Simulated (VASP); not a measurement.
# IrO2 (Pa-3) in VASP: a series of runs

Runs on IrO2. Level: PBEsol. Tasks: optical spectrum, density of states, electric field gradients, core levels.

Program: VASP 6.6.1. These are calculated values, not measurements. Logs are shortened: lines on timing, memory, paths and dates and some standing lists are left out, and cuts for length are marked.

## Step 1: Starting point

It takes space group Pa-3 (No. 205, cubic). The conventional cell has a = 4.903 Å, b = 4.903 Å, c = 4.903 Å, α = 90.00°, β = 90.00°, γ = 90.00°. Ir (site symmetry -3) is surrounded by 6 O at 2.01 Å. O (site symmetry 3) is surrounded by 3 Ir at 2.01 Å.

Measurements of this composition are mostly on another form, of space group No. 136.

## Step 2: Optical spectrum, PBEsol

File INCAR:

```
ALGO = Fast
CSHIFT = 0.1
EDIFF = 1E-6
ENCUT = 520
GGA = PS
ISIF = 2
ISMEAR = 0
LASPH = T
LCHARG = F
LOPTICS = T
LREAL = F
LWAVE = F
NBANDS = 66
NEDOS = 2000
NELM = 60
PREC = Accurate
SIGMA = 0.02
```

File KPOINTS:

```
k-points
0
Gamma
  5 5 5
```

File POSCAR:

```
IrO2
1.0
    4.9033745779      0.0000000000      0.0000000000
    0.0000000000      4.9033745779      0.0000000000
    0.0000000000      0.0000000000      4.9033745779
Ir O
4 8
Direct
    0.0000000000      0.0000000000      0.0000000000
    0.0000000000      0.5000000000      0.5000000000
    0.5000000000      0.0000000000      0.5000000000
    0.5000000000      0.5000000000      0.0000000000
    0.3498653600      0.3498653600      0.3498653600
    0.6501346400      0.8498653600      0.1501346400
    0.1501346400      0.6501346400      0.8498653600
    0.8498653600      0.1501346400      0.6501346400
    0.6501346400      0.6501346400      0.6501346400
    0.3498653600      0.1501346400      0.8498653600
    0.8498653600      0.3498653600      0.1501346400
    0.1501346400      0.8498653600      0.3498653600
```

Potentials or basis: VASP PAW PBE potentials, release 64 (Ir, O).

Launch:

```bash
$ cat potpaw_PBE.64/Ir/POTCAR potpaw_PBE.64/O/POTCAR > POTCAR
$ mpirun -np 1 vasp_std > vasp.out
```

OUTCAR:

```text
EDIFF = 1E-6
   ENCUT = 520
   GGA = PS
   ISIF = 2
   ISMEAR = 0
   LASPH = T
   LREAL = F
   NELM = 60
   PREC = Accurate

 ion  position               nearest neighbor table
   1  0.000  0.000  0.000-   6 2.01   7 2.01   8 2.01  10 2.01  11 2.01  12 2.01
   2  0.000  0.500  0.500-   5 2.01   7 2.01   8 2.01   9 2.01  11 2.01  12 2.01
   3  0.500  0.000  0.500-   5 2.01   6 2.01   8 2.01   9 2.01  10 2.01  12 2.01
   4  0.500  0.500  0.000-   5 2.01   6 2.01   7 2.01   9 2.01  10 2.01  11 2.01
   5  0.350  0.350  0.350-   2 2.01   3 2.01   4 2.01
   6  0.650  0.850  0.150-   1 2.01   3 2.01   4 2.01
   7  0.150  0.650  0.850-   1 2.01   2 2.01   4 2.01
   8  0.850  0.150  0.650-   1 2.01   2 2.01   3 2.01
   9  0.650  0.650  0.650-   2 2.01   3 2.01   4 2.01
  10  0.350  0.150  0.850-   1 2.01   3 2.01   4 2.01
  11  0.850  0.350  0.150-   1 2.01   2 2.01   4 2.01
  12  0.150  0.850  0.350-   1 2.01   2 2.01   3 2.01

  LATTYP: Found a simple cubic cell.
 ALAT       =     4.9033745779

  Lattice vectors:

 A1 = (   4.9033745779,   0.0000000000,   0.0000000000)
 A2 = (   0.0000000000,   4.9033745779,   0.0000000000)
 A3 = (   0.0000000000,   0.0000000000,   4.9033745779)

Analysis of symmetry for initial positions (statically):
=====================================================================
 Subroutine PRICEL returns:
 Original cell was already a primitive cell.

 Routine SETGRP: Setting up the symmetry group for a
 simple cubic supercell.

 Subroutine GETGRP returns: Found 24 space group operations
 (whereof  6 operations were pure point group operations)
 out of a pool of 48 trial point group operations.
[... 825 lines left out ...]
     0.000000000  0.000000000  4.903374578     0.000000000  0.000000000  0.203941181

 POSITION                                       TOTAL-FORCE (eV/Angst)
 -----------------------------------------------------------------------------------
      0.00000      0.00000      0.00000         0.000000     -0.000000     -0.000000
      0.00000      2.45169      2.45169         0.000000     -0.000000     -0.000000
      2.45169      0.00000      2.45169         0.000000     -0.000000     -0.000000
      2.45169      2.45169      0.00000         0.000000     -0.000000     -0.000000
      1.71552      1.71552      1.71552        -0.028073     -0.028073     -0.028073
      3.18785      4.16721      0.73617         0.028073     -0.028073      0.028073
      0.73617      3.18785      4.16721         0.028073      0.028073     -0.028073
      4.16721      0.73617      3.18785        -0.028073      0.028073      0.028073
      3.18785      3.18785      3.18785         0.028073      0.028073      0.028073
      1.71552      0.73617      4.16721        -0.028073      0.028073     -0.028073
      4.16721      1.71552      0.73617        -0.028073     -0.028073      0.028073
      0.73617      4.16721      1.71552         0.028073     -0.028073     -0.028073
 -----------------------------------------------------------------------------------
    total drift:                                0.000000      0.000000      0.000000

  FREE ENERGIE OF THE ION-ELECTRON SYSTEM (eV)
  ---------------------------------------------------
  free  energy   TOTEN  =       -90.2428776761 eV

  energy  without entropy=      -90.2406982496  energy(sigma->0) =      -90.24178796

 electrical conductivity sigma (Mega S m-1) (frequency dependency in vasprun.xml)
  --------------------------------------------------------------------------------------
       0.050       0.000       0.000
       0.000       0.050       0.000
      -0.000       0.000       0.050

  frequency dependent IMAGINARY DIELECTRIC FUNCTION (independent particle, no local field effects) density-density
     E(ev)      X         Y         Z        XY        YZ        ZX
  --------------------------------------------------------------------------------------------------------------
     0.00000     0.00000     0.00000     0.00000     0.00000     0.00000     0.00000
     0.44125    30.13235    30.13235    30.13235     0.00000     0.00000    -0.00000
     0.88251     7.48913     7.48913     7.48913    -0.00000    -0.00000     0.00000
     1.32376     8.23506     8.23506     8.23506     0.00000     0.00000    -0.00000
     1.76502     6.55675     6.55675     6.55675    -0.00000    -0.00000     0.00000
     2.20627     5.53472     5.53472     5.53472    -0.00000     0.00000     0.00000
[... 92 lines left out ...]
    43.24299     0.00126     0.00126     0.00126    -0.00000    -0.00000    -0.00000
    43.68424     0.00121     0.00121     0.00121    -0.00000    -0.00000    -0.00000

  frequency dependent      REAL DIELECTRIC FUNCTION (independent particle, no local field effects) density-density
     E(ev)        X           Y           Z          XY          YZ          ZX
  --------------------------------------------------------------------------------------------------------------
     0.00000   613.71130   613.71130   613.71130    -0.00000     0.00000    -0.00000
     0.44125   -24.20711   -24.20711   -24.20711     0.00000    -0.00000    -0.00000
     0.88251     4.16882     4.16882     4.16882     0.00000    -0.00000     0.00000
     1.32376     6.98906     6.98906     6.98906     0.00000     0.00000    -0.00000
     1.76502     4.28696     4.28696     4.28696    -0.00000     0.00000     0.00000
     2.20627     6.27869     6.27869     6.27869    -0.00000    -0.00000    -0.00000
[... 92 lines left out ...]
    43.24299     0.75806     0.75806     0.75806     0.00000    -0.00000    -0.00000
    43.68424     0.76352     0.76352     0.76352     0.00000    -0.00000    -0.00000

  frequency dependent IMAGINARY DIELECTRIC FUNCTION (independent particle, no local field effects) current-current
     E(ev)      X         Y         Z        XY        YZ        ZX
  --------------------------------------------------------------------------------------------------------------
     0.00000  1213.14647  1213.14647  1213.14647     0.00000     0.00000     0.00000
     0.44125    17.10314    17.10314    17.10314     0.00000     0.00000    -0.00000
     0.88251     8.12562     8.12562     8.12562    -0.00000     0.00000    -0.00000
     1.32376     9.09873     9.09873     9.09873    -0.00000     0.00000     0.00000
     1.76502     6.90662     6.90662     6.90662     0.00000     0.00000    -0.00000
     2.20627     6.00425     6.00425     6.00425     0.00000     0.00000     0.00000
[... 92 lines left out ...]
    43.24299     0.00014     0.00014     0.00014     0.00000    -0.00000    -0.00000
    43.68424     0.00013     0.00013     0.00013     0.00000    -0.00000    -0.00000

  frequency dependent      REAL DIELECTRIC FUNCTION (independent particle, no local field effects) current-current
     E(ev)        X           Y           Z          XY          YZ          ZX
  --------------------------------------------------------------------------------------------------------------
     0.00000  -145.70920  -145.70920  -145.70920    -0.00000     0.00000    -0.00000
     0.44125    -3.43800    -3.43800    -3.43800    -0.00000     0.00000    -0.00000
     0.88251    10.70433    10.70433    10.70433    -0.00000     0.00000    -0.00000
     1.32376     9.38756     9.38756     9.38756    -0.00000     0.00000     0.00000
     1.76502     5.60048     5.60048     5.60048     0.00000    -0.00000     0.00000
     2.20627     7.08831     7.08831     7.08831    -0.00000    -0.00000    -0.00000
[... 92 lines left out ...]
    43.24299     0.76150     0.76150     0.76150     0.00000    -0.00000    -0.00000
    43.68424     0.76688     0.76688     0.76688     0.00000    -0.00000    -0.00000
```

stdout:

```text
POSCAR found type information on POSCAR IrO
 POSCAR found :  2 types and      12 ions
 scaLAPACK will be used
 -----------------------------------------------------------------------------
|                                                                             |
|                                                                             |
|     You enforced a specific xc type in the INCAR file but a different       |
|     I HOPE YOU KNOW WHAT YOU ARE DOING!                                     |
|                                                                             |
 -----------------------------------------------------------------------------

 LDA part: xc-table for (Slater+PW92), standard interpolation
 POSCAR, INCAR and KPOINTS ok, starting setup
 FFT: planning ... GRIDC
 FFT: planning ... GRID_SOFT
 FFT: planning ... GRID
 WAVECAR not read
 entering main loop
 optical routines
 imaginary and real dielectric function
 recalculating local potential from charge density
 direction            1
 direction            2
 direction            3
```

Run time: 40 s. Hardware: 1 thread of Intel Xeon 6975P-C (Granite Rapids), shared host; peak memory 0.31 GiB.

What came out:

```yaml
Free_energy: -90.2429 eV
Pressure: -5.4 GPa
Largest_force: 0.049 eV/Å
Band_gap_on_the_k_mesh: none (metal or under the smearing width)
```

Forces in eV/Å, atoms in the order of the input:
```
Ir   0.000  0.000  0.000
Ir   0.000  0.000  0.000
Ir   0.000  0.000  0.000
Ir   0.000  0.000  0.000
O   -0.028 -0.028 -0.028
O    0.028 -0.028  0.028
O    0.028  0.028 -0.028
O   -0.028  0.028  0.028
O    0.028  0.028  0.028
O   -0.028  0.028 -0.028
O   -0.028 -0.028  0.028
O    0.028 -0.028 -0.028
```

Levels at points of the mesh, in eV from the Fermi level:
```tsv
k point	band 39	band 40	band 41	band 42	band 43	band 44	band 45	band 46
(0.00, 0.00, 0.00)	-1.94	-1.94	-1.29	0.09	0.09	0.09	1.09	1.09
```

Dielectric function (mean over the directions given):
```tsv
energy (eV)	real part	imaginary part
0.26	-61.04	95.09
0.71	-4.65	8.03
1.24	5.65	8.63
1.76	4.29	6.56
2.21	6.28	5.53
2.74	7.30	4.98
3.27	9.08	6.41
3.79	4.89	9.02
4.24	2.39	6.89
4.77	4.64	7.06
5.30	4.80	8.26
5.74	2.38	9.82
6.27	0.72	9.60
6.80	-0.52	6.90
7.32	-0.60	5.64
7.77	-0.98	5.02
8.30	-1.63	3.66
8.83	-0.52	3.07
9.27	-0.39	3.03
9.80	-0.63	2.69
10.33	-0.16	2.68
10.85	0.13	2.46
11.30	0.41	2.41
11.83	0.77	3.03
12.36	0.23	3.27
12.80	0.24	3.10
13.33	0.07	2.83
13.86	-0.37	3.01
14.38	-0.35	2.85
14.83	-0.85	3.12
15.36	-1.11	2.27
15.89	-0.92	2.00
16.33	-0.84	1.69
16.86	-0.90	1.64
17.39	-1.00	1.48
17.91	-0.89	1.11
18.36	-0.70	0.92
18.89	-0.74	0.95
19.42	-0.70	0.99
19.94	-0.83	0.73
```

Caveat: spectra need much finer meshes, so this one isn't converged; independent-particle spectra lack excitons; the intraband (Drude) part of a metal's response may be missing; the PAW data sets were made with another functional, which shifts forces and pressure a little. Spin-orbit coupling is left out, which matters for the levels of Ir.

## Step 3: Density of states, PBEsol

POSCAR is that of step 2.

File INCAR.step1:

```
PREC = Accurate ; ENCUT = 520
EDIFF = 1E-6 ; ISMEAR = 0
SIGMA = 0.02 ; LREAL = False
LASPH = True ; NELM = 100
ALGO = Normal ; ISIF = 2
LWAVE = False ; LCHARG = True
LMAXMIX = 4 ; GGA = PS
```

File KPOINTS.step1:

```
Automatic mesh
0
Gamma
  5 5 5
```

File INCAR.step2:

```
PREC = Accurate ; ENCUT = 520
EDIFF = 1E-6 ; ISMEAR = -5
SIGMA = 0.02 ; LREAL = False
LASPH = True ; NELM = 100
ALGO = Normal ; ISIF = 2
LWAVE = False ; LCHARG = False
LMAXMIX = 4 ; GGA = PS
LORBIT = 11 ; NEDOS = 2001
ICHARG = 11
```

File KPOINTS.step2:

```
Automatic mesh
0
Gamma
  8 8 8
```

Potentials or basis: VASP PAW PBE potentials, release 64 (Ir, O).

Launch:

```bash
$ cat potpaw_PBE.64/Ir/POTCAR potpaw_PBE.64/O/POTCAR > POTCAR
$ cp INCAR.step1 INCAR
$ cp KPOINTS.step1 KPOINTS
$ mpirun -np 1 vasp_std > vasp.out
$ cp INCAR.step2 INCAR
$ cp KPOINTS.step2 KPOINTS
$ mpirun -np 1 vasp_std > vasp.out
```

Wall time 94 s (1 thread of Intel Xeon 6975P-C (Granite Rapids), shared host); peak memory 0.32 GiB.

The run converged. Its results:

```yaml
Valence_electrons_inside_the_program's_atomic_spheres: Ir 8.25; O 4.97
```

Levels at points of the mesh, in eV from the Fermi level:
| k point | band 39 | band 40 | band 41 | band 42 | band 43 | band 44 | band 45 | band 46 |
| --- | --- | --- | --- | --- | --- | --- | --- | --- |
| (0.00, 0.00, 0.00) | -1.92 | -1.92 | -1.26 | 0.12 | 0.12 | 0.12 | 1.11 | 1.11 |
| (0.50, 0.00, 0.00) | -0.94 | -0.94 | -0.35 | -0.35 | -0.25 | -0.25 | 2.31 | 2.31 |
| (0.50, 0.50, 0.00) | -1.15 | -1.15 | -0.05 | -0.05 | -0.05 | -0.05 | 2.53 | 2.53 |
| (0.50, 0.50, 0.50) | -1.92 | -1.92 | 0.63 | 0.63 | 0.63 | 0.63 | 1.58 | 1.58 |

States per cell in windows of 1 eV (zero at the Fermi level; states under -8 eV left out):
| from (eV) | total | Ir1_d | Ir2_d | Ir3_d | Ir4_d | O5_p | O6_p |
| --- | --- | --- | --- | --- | --- | --- | --- |
| -8.0 | 7.62 | 0.60 | 0.60 | 0.60 | 0.60 | 0.42 | 0.42 |
| -7.0 | 6.55 | 0.39 | 0.39 | 0.39 | 0.39 | 0.39 | 0.39 |
| -6.0 | 6.37 | 0.36 | 0.36 | 0.36 | 0.36 | 0.40 | 0.40 |
| -5.0 | 7.32 | 0.33 | 0.33 | 0.33 | 0.33 | 0.51 | 0.51 |
| -4.0 | 7.83 | 0.44 | 0.44 | 0.44 | 0.44 | 0.55 | 0.55 |
| -3.0 | 5.78 | 0.93 | 0.93 | 0.93 | 0.93 | 0.16 | 0.16 |
| -2.0 | 10.45 | 1.86 | 1.86 | 1.86 | 1.86 | 0.22 | 0.22 |
| -1.0 | 5.44 | 0.79 | 0.79 | 0.79 | 0.79 | 0.20 | 0.20 |
| 0.0 | 3.82 | 0.53 | 0.53 | 0.53 | 0.53 | 0.16 | 0.16 |
| 1.0 | 3.00 | 0.50 | 0.50 | 0.50 | 0.50 | 0.05 | 0.05 |
| 2.0 | 4.40 | 0.67 | 0.67 | 0.67 | 0.67 | 0.12 | 0.12 |
| 3.0 | 4.24 | 0.59 | 0.59 | 0.59 | 0.59 | 0.17 | 0.17 |
| 4.0 | 0.38 | 0.05 | 0.05 | 0.05 | 0.05 | 0.02 | 0.02 |

Caveat: the PAW data sets were made with another functional, which shifts forces and pressure a little; tetrahedron occupations give inexact forces and stress in metals.

[end of part 1 of 2]
